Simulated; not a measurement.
A plane-wave DFT run (scalar-relativistic PAW potentials unless the input names others): input and command.

```yaml
crystal:
  lattice:
    - [-2.10756682, 2.10756682, 0.0]
    - [-2.10756682, 0.0, 2.10756682]
    - [0.0, 2.10756682, 2.10756682]
  atoms:
    - { symbol: Al, position: [0.0209278788, -0.0209278788, 0.0209278788] }
    - { symbol: Al, position: [0.5, 0.0, 0.0] }
    - { symbol: Al, position: [0.0, 0.5, 0.0] }
    - { symbol: Al, position: [0.0, 0.0, 0.5] }
    - { symbol: Al, position: [0.5, 0.5, 0.0] }
    - { symbol: Al, position: [0.5, 0.0, 0.5] }
    - { symbol: Al, position: [0.0, 0.5, 0.5] }
    - { symbol: Al, position: [0.5, 0.5, 0.5] }
basis:
  ecutwfc: 420
kpoints:
  mp_grid: { grid: [14, 14, 14] }
hamiltonian:
  xc: pbe
  dispersion: d3bj
scf:
  occupations: { method: gaussian, width: 0.15 }
  max_iter: 80
output:
  forces: true
  eigenvalues: true
  stress: true
```

```bash
dft run input.yaml --threads 1 --pin off --max-ram 2560MiB --backend cpu --events-out ev --progress --plain --runs-dir out
```

Abridged log:
```
Basis set: ecut = 420 eV, 339 PW (Γ), exchange–correlation on 40×40×40 points (8 copies of the dense FFT grid, shifted against one another)
Bands: 20, of which v1, the nominal top of the filled ones, is band 12 counted from 1 (11 counted from 0)
Symmetry: 8 space group operations
k-points: 244 of 2744 (time reversal used)
SCF iter   1: F=—  HF=-3838.777730 eV  |F-HF|=—  |Δ(HF+E_count)|=         —  Δρ=4.42e-1  dr2=1.35e1  ethr=1.77e-3  ⟨swp⟩=29.1  Hψ=101960  notcnv=0  defer=73
SCF iter   2: F=—  HF=-3835.804096 eV  |F-HF|=—  |Δ(HF+E_count)|=    2.97e0  Δρ=2.56e-1  dr2=4.10e0  ethr=1.77e-3  ⟨swp⟩=7.9  Hψ=21852  notcnv=0  defer=507
SCF iter   3: F=—  HF=-3834.632429 eV  |F-HF|=—  |Δ(HF+E_count)|=    1.17e0  Δρ=8.50e-2  dr2=1.31e0  ethr=1.77e-3  ⟨swp⟩=9.0  Hψ=21433  notcnv=0  defer=512
SCF iter   4: F=—  HF=-3834.283642 eV  |F-HF|=—  |Δ(HF+E_count)|=   3.49e-1  Δρ=1.69e-2  dr2=3.18e-2  ethr=1.77e-3  ⟨swp⟩=8.2  Hψ=18778  notcnv=0  defer=503
SCF iter   5: F=—  HF=-3834.281039 eV  |F-HF|=—  |Δ(HF+E_count)|=   2.60e-3  Δρ=8.57e-3  dr2=9.31e-3  ethr=1.33e-4  ⟨swp⟩=5.9  Hψ=15688  notcnv=0  defer=476
SCF iter   6: F=—  HF=-3834.278365 eV  |F-HF|=—  |Δ(HF+E_count)|=   2.67e-3  Δρ=1.41e-3  dr2=2.21e-4  ethr=3.88e-5  ⟨swp⟩=3.0  Hψ=8800  notcnv=0  defer=476
SCF iter   7: F=—  HF=-3834.278519 eV  |F-HF|=—  |Δ(HF+E_count)|=   1.54e-4  Δρ=6.41e-4  dr2=5.33e-5  ethr=9.20e-7  ⟨swp⟩=8.7  Hψ=21441  notcnv=0  defer=476
SCF iter   8: F=—  HF=-3834.278535 eV  |F-HF|=—  |Δ(HF+E_count)|=   1.63e-5  Δρ=2.33e-4  dr2=7.60e-6  ethr=2.22e-7  ⟨swp⟩=3.9  Hψ=10611  notcnv=0  defer=476
SCF iter   9: F=—  HF=-3834.278534 eV  |F-HF|=—  |Δ(HF+E_count)|=   1.22e-6  Δρ=3.61e-5  dr2=1.69e-7  ethr=3.17e-8  ⟨swp⟩=5.0  Hψ=12710  notcnv=0  defer=474
SCF iter  10: F=-3834.278534 eV  HF=-3834.278534 eV  |F-HF|=2.01e-8  |Δ(HF+E_count)|=   1.40e-7  Δρ=1.30e-5  dr2=2.39e-8  ethr=4.17e-10  ⟨swp⟩=53.4  Hψ=115763  notcnv=0
Error: refused after 10 iterations: one_centre_occupation = 2.26e0 (threshold 2.00e0); read on the Al atom at site 0 (counted from 0), in its partial waves of l = 2. The loop had accepted its state. The figure is how many electrons the atom's PAW partial-wave expansion lays in one spin orbital inside its sphere. Of a state that the partial waves describe, at an atom whose sphere does not reach far into another's, it is at most what a level can hold: about one, and more with the corrected tetrahedra; the threshold leaves room over one. Most likely the run has filled a ghost state, a level that  ...
```

The run was meant for a cell not far from equilibrium. What should be changed?

The fault is a lattice far too small (lattice vectors times 0.529). Setting it back cures it. The SCF loop closed, but the program refused the state that it reached. A reference run of the cell with lattice vectors -3.9827 3.9827 0.0000; -3.9827 0.0000 3.9827; 0.0000 3.9827 3.9827 Å and the atoms in their places converged with pressure 0.30 GPa, largest force 0.900 eV/Å, no gap on the mesh.

It took 10 s on 1 thread of AMD EPYC 9R45 96-Core Processor (Zen 5) (shared host), peak memory 0.41 GiB.